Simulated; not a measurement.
# VRu: strain energy, fitted

VRu, Pm-3m, a = 3.005 Å. The structure is a COD entry; whether it is the stable form wasn't checked. The program: PBE, PAW, 420 eV, Γ-centred 14×14×14 mesh on 2 atoms, Gaussian smearing 0.10 eV; no spin polarisation. Series: biaxial strain in the a-b plane, c and atoms relaxed; x is the strain in per cent. y is the free energy over the unstrained cell, V0 = 13.564 Å³/atom.

```
x (%) y (meV/atom)
 -3.0         13.80
 -2.0          7.20
 -1.0          2.09
  0.0          0.00
  1.0             ?
  2.0          8.34
  3.0         17.87
```

Question: Fit y = c2 x² + c3 x³ to the other rows, turn c2 into a modulus, and predict the missing energy.

Answer: Least squares on the rows shown. y = 1.7916 x² + 0.074802 x³. In eV per unit strain² c2 is 17.92; M is the biaxial modulus (E = M V0 ε²): 17.92 × 160.2 / (13.564) = 212 GPa. With a term in x⁴ added, the coefficient of x² becomes 2.099, 17 % more, which shows how far this figure hangs on the form. At x = 1.0 the fit asked for gives 1.87 meV/atom. The run gave 2.17 meV/atom, so the fit is 0.30 meV/atom too low, within the rms miss on the fitted rows (0.46 meV/atom).

Wall time of the runs with 2 atoms in the input, where recorded: PBE single point, 3.2 s; PBE cell relaxation (6 runs), 33 to 44 s each. They ran on one thread (processor not recorded). The times give a sense of scale, and aren't a controlled comparison. The program was a development build.
